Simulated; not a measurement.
## ZrBr: the effect of target pressure

ZrBr:

```
Zr Br
1.0
     3.45439    0.00000    0.00000
    -1.72719    2.99159    0.00000
     0.00000    0.00000    9.98886
Zr Br
2 2
Direct
  0.33333 0.66667 0.37652
  0.66667 0.33333 0.62348
  0.33333 0.66667 0.81742
  0.66667 0.33333 0.18258
```

The cell comes from a database or a generator and needn't be the stable form of this composition.

Alike in all runs:

```yaml
Program: an electronic-structure code
Task: relaxation of cell and atoms
Functional: PBE
Potentials_or_basis: built-in PAW
Cutoff: "420 eV (not typed: the program's choice for these potentials)"
k_mesh: 9 × 9 × 3
Occupations: fermi-dirac, width 0.05 eV
Spin: no spin polarisation
```

Each run relaxes the cell or the atoms first.

```csv
target pressure,relaxed volume (Å³/atom)
0 GPa,27.63
2 GPa,24.48
5 GPa,23.09
10 GPa,21.67
20 GPa,?
30 GPa,18.62
```

What does the run with target pressure 20 GPa give?

Relaxed volume 19.86 Å³/atom.

Worked out: A parabola through the other rows of the relaxed volume, of slope -0.123 Å³/atom per GPa there, gives 18.42 Å³/atom, against the run's 19.86.

Caveats: the plane-wave basis is chosen anew once the cell has moved, so the energies of steps on either side of that aren't comparable; this functional lacks dispersion, which binds the layers, so the pressure and a relaxed spacing across them are unreliable; the volume moved by over 15 % (some runs).

Time and hardware: 6 timed runs behind this (PBE cell relaxation; inputs of 4 atoms) took 13 to 18 s of wall time each (median 15 s), on 2 threads of Arm Neoverse V2. Launch command: `dft run input.yaml --threads 2 --pin off --max-ram 5632MiB --backend cpu --events-out ev --progress --plain --runs-dir out`. The hosts were shared, and the program was a development build.
